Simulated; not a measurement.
Input and steps of a relaxation of cell and atoms on Sn2S3 (Pnma) from a database structure (r2SCAN+rVV10). It starts from the PBE-D3(BJ) minimum.

```yaml
crystal:
  lattice:
    - [8.7845111981, 0.0, 0.0]
    - [0.0, 3.7871341778, 0.0]
    - [0.0, 0.0, 13.8154896739]
  atoms:
    - { symbol: Sn, position: [0.3317874321, 0.75, 0.551903961] }
    - { symbol: Sn, position: [0.6682125679, 0.25, 0.448096039] }
    - { symbol: Sn, position: [0.8317874321, 0.75, 0.948096039] }
    - { symbol: Sn, position: [0.1682125679, 0.25, 0.051903961] }
    - { symbol: Sn, position: [0.9954480251, 0.75, 0.3300849588] }
    - { symbol: Sn, position: [0.0045519749, 0.25, 0.6699150412] }
    - { symbol: Sn, position: [0.4954480251, 0.75, 0.1699150412] }
    - { symbol: Sn, position: [0.5045519749, 0.25, 0.8300849588] }
    - { symbol: S, position: [0.4823368117, 0.75, 0.3909744342] }
    - { symbol: S, position: [0.5176631883, 0.25, 0.6090255658] }
    - { symbol: S, position: [0.9823368117, 0.75, 0.1090255658] }
    - { symbol: S, position: [0.0176631883, 0.25, 0.8909744342] }
    - { symbol: S, position: [0.8436766311, 0.75, 0.5079176527] }
    - { symbol: S, position: [0.1563233689, 0.25, 0.4920823473] }
    - { symbol: S, position: [0.3436766311, 0.75, 0.9920823473] }
    - { symbol: S, position: [0.6563233689, 0.25, 0.0079176527] }
    - { symbol: S, position: [0.207193445, 0.75, 0.715389168] }
    - { symbol: S, position: [0.792806555, 0.25, 0.284610832] }
    - { symbol: S, position: [0.707193445, 0.75, 0.784610832] }
    - { symbol: S, position: [0.292806555, 0.25, 0.215389168] }
kpoints:
  mp_grid: { grid: [4, 6, 2] }
hamiltonian:
  xc: r2scan
  dispersion: rvv10
scf:
  occupations: { method: fermi_dirac, width: 0.02 }
relax:
  f_tol: 0.005
  cell: {}
```

Of the 10 recorded frames of the trajectory, 8 are shown, each with positions in Å and forces in eV/Å. The last, and any step after a large change of cell, is solved on a basis re-selected at its cell; pressure is positive in compression.

Step 1: energy 0.0 meV/atom from step 1, largest force component 0.227 eV/Å, pressure -0.26 GPa
```xyz
20
Lattice="8.7845 0.0000 0.0000 0.0000 3.7871 0.0000 0.0000 0.0000 13.8155" Properties=species:S:1:pos:R:3:forces:R:3 pbc="T T T"
Sn    2.9146    2.8404    7.6248   -0.0345    0.0000    0.0140
Sn    5.8699    0.9468    6.1907    0.0345    0.0000   -0.0140
Sn    7.3068    2.8404   13.0984   -0.0345    0.0000   -0.0140
Sn    1.4777    0.9468    0.7171    0.0345    0.0000    0.0140
Sn    8.7445    2.8404    4.5603   -0.2117    0.0000   -0.0079
Sn    0.0400    0.9468    9.2552    0.2117    0.0000    0.0079
Sn    4.3523    2.8404    2.3475   -0.2117    0.0000    0.0079
Sn    4.4322    0.9468   11.4680    0.2117    0.0000   -0.0079
S     4.2371    2.8404    5.4015    0.0719    0.0000    0.1921
S     4.5474    0.9468    8.4140   -0.0719    0.0000   -0.1921
S     8.6293    2.8404    1.5062    0.0719    0.0000   -0.1921
S     0.1552    0.9468   12.3092   -0.0719    0.0000    0.1921
S     7.4113    2.8404    7.0171   -0.1741    0.0000   -0.1839
S     1.3732    0.9468    6.7984    0.1741    0.0000    0.1839
S     3.0190    2.8404   13.7061   -0.1741    0.0000    0.1839
S     5.7655    0.9468    0.1094    0.1741    0.0000   -0.1839
S     1.8201    2.8404    9.8835   -0.0988    0.0000   -0.2265
S     6.9644    0.9468    3.9320    0.0988    0.0000    0.2265
S     6.2123    2.8404   10.8398   -0.0988    0.0000    0.2265
S     2.5722    0.9468    2.9757    0.0988    0.0000   -0.2265
```

Step 2 (rejected): energy +8.0 meV/atom from step 1, largest force component 0.535 eV/Å, pressure -0.14 GPa
```xyz
20
Lattice="9.0801 0.0000 0.0000 0.0000 3.8422 0.0000 0.0000 0.0000 14.1512" Properties=species:S:1:pos:R:3:forces:R:3 pbc="T T T"
Sn    3.0833    2.8817    7.7947    0.0113    0.0000   -0.1544
Sn    5.9968    0.9606    6.3565   -0.0113    0.0000    0.1544
Sn    7.6233    2.8817   13.4321    0.0113    0.0000    0.1544
Sn    1.4568    0.9606    0.7191   -0.0113    0.0000   -0.1544
Sn    8.8424    2.8817    4.7041   -0.0320    0.0000    0.1679
Sn    0.2377    0.9606    9.4471    0.0320    0.0000   -0.1679
Sn    4.3023    2.8817    2.3715   -0.0320    0.0000   -0.1679
Sn    4.7777    0.9606   11.7797    0.0320    0.0000    0.1679
S     4.4127    2.8817    5.6022   -0.3665    0.0000   -0.3156
S     4.6673    0.9606    8.5490    0.3665    0.0000    0.3156
S     8.9528    2.8817    1.4734   -0.3665    0.0000    0.3156
S     0.1273    0.9606   12.6778    0.3665    0.0000   -0.3156
S     7.4960    2.8817    7.1175    0.5350    0.0000    0.2317
S     1.5840    0.9606    7.0337   -0.5350    0.0000   -0.2317
S     2.9560    2.8817   14.1093    0.5350    0.0000   -0.2317
S     6.1241    0.9606    0.0419   -0.5350    0.0000    0.2317
S     1.9549    2.8817   10.0063   -0.0339    0.0000    0.3962
S     7.1252    0.9606    4.1449    0.0339    0.0000   -0.3962
S     6.4949    2.8817   11.2205   -0.0339    0.0000   -0.3962
S     2.5852    0.9606    2.9307    0.0339    0.0000    0.3962
```

Step 3: energy -4.4 meV/atom from step 1, largest force component 0.087 eV/Å, pressure -0.20 GPa
```xyz
20
Lattice="8.9261 0.0000 0.0000 0.0000 3.7884 0.0000 0.0000 0.0000 13.9723" Properties=species:S:1:pos:R:3:forces:R:3 pbc="T T T"
Sn    2.9881    2.8413    7.7022    0.0287    0.0000   -0.0506
Sn    5.9379    0.9471    6.2701   -0.0287    0.0000    0.0506
Sn    7.4512    2.8413   13.2563    0.0287    0.0000    0.0506
Sn    1.4749    0.9471    0.7160   -0.0287    0.0000   -0.0506
Sn    8.7930    2.8413    4.6349   -0.0875    0.0000    0.0351
Sn    0.1331    0.9471    9.3375    0.0875    0.0000   -0.0351
Sn    4.3299    2.8413    2.3513   -0.0875    0.0000   -0.0351
Sn    4.5962    0.9471   11.6211    0.0875    0.0000    0.0351
S     4.3107    2.8413    5.4909   -0.0364    0.0000   -0.0026
S     4.6153    0.9471    8.4815    0.0364    0.0000    0.0026
S     8.7738    2.8413    1.4953   -0.0364    0.0000    0.0026
S     0.1523    0.9471   12.4771    0.0364    0.0000   -0.0026
S     7.4741    2.8413    7.0723    0.0550    0.0000   -0.0423
S     1.4520    0.9471    6.9000   -0.0550    0.0000    0.0423
S     3.0110    2.8413   13.8862    0.0550    0.0000    0.0423
S     5.9151    0.9471    0.0862   -0.0550    0.0000   -0.0423
S     1.8841    2.8413    9.9448   -0.0427    0.0000    0.0306
S     7.0420    0.9471    4.0276    0.0427    0.0000   -0.0306
S     6.3472    2.8413   11.0137   -0.0427    0.0000   -0.0306
S     2.5789    0.9471    2.9586    0.0427    0.0000    0.0306
```

Step 4: energy -4.9 meV/atom from step 1, largest force component 0.047 eV/Å, pressure -0.11 GPa
```xyz
20
Lattice="8.9655 0.0000 0.0000 0.0000 3.7714 0.0000 0.0000 0.0000 14.0484" Properties=species:S:1:pos:R:3:forces:R:3 pbc="T T T"
Sn    3.0171    2.8286    7.7417    0.0190    0.0000    0.0468
Sn    5.9484    0.9429    6.3067   -0.0190    0.0000   -0.0468
Sn    7.4998    2.8286   13.3309    0.0190    0.0000   -0.0468
Sn    1.4656    0.9429    0.7175   -0.0190    0.0000    0.0468
Sn    8.7936    2.8286    4.6845   -0.0022    0.0000   -0.0475
Sn    0.1719    0.9429    9.3638    0.0022    0.0000    0.0475
Sn    4.3108    2.8286    2.3396   -0.0022    0.0000    0.0475
Sn    4.6546    0.9429   11.7087    0.0022    0.0000   -0.0475
S     4.3158    2.8286    5.5214   -0.0113    0.0000    0.0357
S     4.6496    0.9429    8.5270    0.0113    0.0000   -0.0357
S     8.7986    2.8286    1.5028   -0.0113    0.0000   -0.0357
S     0.1669    0.9429   12.5456    0.0113    0.0000    0.0357
S     7.5037    2.8286    7.0921   -0.0021    0.0000    0.0304
S     1.4618    0.9429    6.9563    0.0021    0.0000   -0.0304
S     3.0209    2.8286   13.9805   -0.0021    0.0000   -0.0304
S     5.9445    0.9429    0.0679    0.0021    0.0000    0.0304
S     1.9088    2.8286    9.9968    0.0209    0.0000   -0.0398
S     7.0567    0.9429    4.0516   -0.0209    0.0000    0.0398
S     6.3915    2.8286   11.0757    0.0209    0.0000    0.0398
S     2.5740    0.9429    2.9726   -0.0209    0.0000   -0.0398
```

Step 7: energy -5.1 meV/atom from step 1, largest force component 0.007 eV/Å, pressure +0.01 GPa
```xyz
20
Lattice="8.9689 0.0000 0.0000 0.0000 3.7595 0.0000 0.0000 0.0000 14.0799" Properties=species:S:1:pos:R:3:forces:R:3 pbc="T T T"
Sn    3.0213    2.8196    7.7673    0.0072    0.0000   -0.0020
Sn    5.9476    0.9399    6.3127   -0.0072    0.0000    0.0020
Sn    7.5058    2.8196   13.3526    0.0072    0.0000    0.0020
Sn    1.4631    0.9399    0.7273   -0.0072    0.0000   -0.0020
Sn    8.7801    2.8196    4.6716    0.0035    0.0000   -0.0013
Sn    0.1889    0.9399    9.4083   -0.0035    0.0000    0.0013
Sn    4.2956    2.8196    2.3683    0.0035    0.0000    0.0013
Sn    4.6733    0.9399   11.7116   -0.0035    0.0000   -0.0013
S     4.3067    2.8196    5.5400   -0.0008    0.0000    0.0000
S     4.6623    0.9399    8.5399    0.0008    0.0000    0.0000
S     8.7911    2.8196    1.5000   -0.0008    0.0000    0.0000
S     0.1778    0.9399   12.5799    0.0008    0.0000    0.0000
S     7.5056    2.8196    7.0974   -0.0004    0.0000    0.0003
S     1.4633    0.9399    6.9825    0.0004    0.0000   -0.0003
S     3.0212    2.8196   14.0224   -0.0004    0.0000   -0.0003
S     5.9477    0.9399    0.0575    0.0004    0.0000    0.0003
S     1.9319    2.8196   10.0273    0.0006    0.0000    0.0019
S     7.0370    0.9399    4.0526   -0.0006    0.0000   -0.0019
S     6.4164    2.8196   11.0926    0.0006    0.0000   -0.0019
S     2.5525    0.9399    2.9874   -0.0006    0.0000    0.0019
```

Step 8: energy -5.1 meV/atom from step 1, largest force component 0.006 eV/Å, pressure -0.01 GPa
```xyz
20
Lattice="8.9708 0.0000 0.0000 0.0000 3.7599 0.0000 0.0000 0.0000 14.0787" Properties=species:S:1:pos:R:3:forces:R:3 pbc="T T T"
Sn    3.0234    2.8199    7.7674   -0.0061    0.0000    0.0005
Sn    5.9474    0.9400    6.3114    0.0061    0.0000   -0.0005
Sn    7.5088    2.8199   13.3507   -0.0061    0.0000   -0.0005
Sn    1.4620    0.9400    0.7280    0.0061    0.0000    0.0005
Sn    8.7818    2.8199    4.6711   -0.0037    0.0000    0.0013
Sn    0.1890    0.9400    9.4077    0.0037    0.0000   -0.0013
Sn    4.2964    2.8199    2.3683   -0.0037    0.0000   -0.0013
Sn    4.6744    0.9400   11.7104    0.0037    0.0000    0.0013
S     4.3067    2.8199    5.5393    0.0000    0.0000    0.0000
S     4.6641    0.9400    8.5395    0.0000    0.0000    0.0000
S     8.7921    2.8199    1.5001    0.0000    0.0000    0.0000
S     0.1787    0.9400   12.5786    0.0000    0.0000    0.0000
S     7.5060    2.8199    7.0962   -0.0008    0.0000   -0.0003
S     1.4648    0.9400    6.9825    0.0008    0.0000    0.0003
S     3.0206    2.8199   14.0219   -0.0008    0.0000    0.0003
S     5.9501    0.9400    0.0568    0.0008    0.0000   -0.0003
S     1.9328    2.8199   10.0272   -0.0020    0.0000   -0.0012
S     7.0380    0.9400    4.0516    0.0020    0.0000    0.0012
S     6.4182    2.8199   11.0909   -0.0020    0.0000    0.0012
S     2.5526    0.9400    2.9878    0.0020    0.0000   -0.0012
```

Step 9: energy -5.1 meV/atom from step 1, largest force component 0.000 eV/Å, pressure 0.00 GPa
```xyz
20
Lattice="8.9698 0.0000 0.0000 0.0000 3.7597 0.0000 0.0000 0.0000 14.0789" Properties=species:S:1:pos:R:3:forces:R:3 pbc="T T T"
Sn    3.0225    2.8198    7.7671    0.0000    0.0000    0.0001
Sn    5.9473    0.9399    6.3118    0.0000    0.0000   -0.0001
Sn    7.5074    2.8198   13.3513    0.0000    0.0000   -0.0001
Sn    1.4624    0.9399    0.7276    0.0000    0.0000    0.0001
Sn    8.7809    2.8198    4.6714    0.0000    0.0000    0.0000
Sn    0.1889    0.9399    9.4075    0.0000    0.0000    0.0000
Sn    4.2960    2.8198    2.3681    0.0000    0.0000    0.0000
Sn    4.6738    0.9399   11.7108    0.0000    0.0000    0.0000
S     4.3066    2.8198    5.5394    0.0000    0.0000    0.0002
S     4.6632    0.9399    8.5395    0.0000    0.0000   -0.0002
S     8.7915    2.8198    1.5001    0.0000    0.0000   -0.0002
S     0.1783    0.9399   12.5788    0.0000    0.0000    0.0002
S     7.5056    2.8198    7.0967    0.0000    0.0000    0.0000
S     1.4642    0.9399    6.9822    0.0000    0.0000    0.0000
S     3.0207    2.8198   14.0217    0.0000    0.0000    0.0000
S     5.9491    0.9399    0.0572    0.0000    0.0000    0.0000
S     1.9322    2.8198   10.0270   -0.0002    0.0000    0.0000
S     7.0376    0.9399    4.0519    0.0002    0.0000    0.0000
S     6.4172    2.8198   11.0914   -0.0002    0.0000    0.0000
S     2.5527    0.9399    2.9875    0.0002    0.0000    0.0000
```

Step 10: energy -5.2 meV/atom from step 1, largest force component 0.000 eV/Å, pressure 0.00 GPa
```xyz
20
Lattice="8.9698 0.0000 0.0000 0.0000 3.7597 0.0000 0.0000 0.0000 14.0789" Properties=species:S:1:pos:R:3:forces:R:3 pbc="T T T"
Sn    3.0225    2.8198    7.7671    0.0000    0.0000    0.0001
Sn    5.9473    0.9399    6.3118    0.0000    0.0000   -0.0001
Sn    7.5074    2.8198   13.3513    0.0000    0.0000   -0.0001
Sn    1.4624    0.9399    0.7276    0.0000    0.0000    0.0001
Sn    8.7809    2.8198    4.6714    0.0000    0.0000    0.0000
Sn    0.1889    0.9399    9.4075    0.0000    0.0000    0.0000
Sn    4.2960    2.8198    2.3681    0.0000    0.0000    0.0000
Sn    4.6738    0.9399   11.7108    0.0000    0.0000    0.0000
S     4.3066    2.8198    5.5394    0.0000    0.0000    0.0002
S     4.6632    0.9399    8.5395    0.0000    0.0000   -0.0002
S     8.7915    2.8198    1.5001    0.0000    0.0000   -0.0002
S     0.1783    0.9399   12.5788    0.0000    0.0000    0.0002
S     7.5056    2.8198    7.0967   -0.0001    0.0000   -0.0001
S     1.4642    0.9399    6.9822    0.0001    0.0000    0.0001
S     3.0207    2.8198   14.0217   -0.0001    0.0000    0.0001
S     5.9491    0.9399    0.0572    0.0001    0.0000   -0.0001
S     1.9322    2.8198   10.0270   -0.0001    0.0000   -0.0001
S     7.0376    0.9399    4.0519    0.0001    0.0000    0.0001
S     6.4172    2.8198   11.0914   -0.0001    0.0000    0.0001
S     2.5527    0.9399    2.9875    0.0001    0.0000   -0.0001
```

In 9 steps the volume changed by +3.3 %; between the first SCF and the last, each on a basis chosen for its cell, the energy fell by 5.2 meV an atom. At the end: space group Pnma (No. 62), orthorhombic; conventional cell a = 8.970 Å, b = 3.760 Å, c = 14.079 Å, 23.74 Å³ an atom. Sn is surrounded by 6 S at 2.51–2.61 Å; Sn is surrounded by 4 S at 2.64–3.17 Å; S is surrounded by 4 Sn at 2.57–3.17 Å; S is surrounded by 3 Sn at 2.56–2.74 Å; S is surrounded by 3 Sn at 2.51–2.64 Å.

Question: What wall time did it need on 1 × NVIDIA H100 80GB HBM3 with 2 threads of AMD EPYC 7R13 Processor (Zen 3), with other jobs on the host, load about 1.6 per core, and what peak of host memory did it reach?

Answer: About 75 s, with a peak of 1.6 GiB.

Calculated for a static, non-magnetic cell.
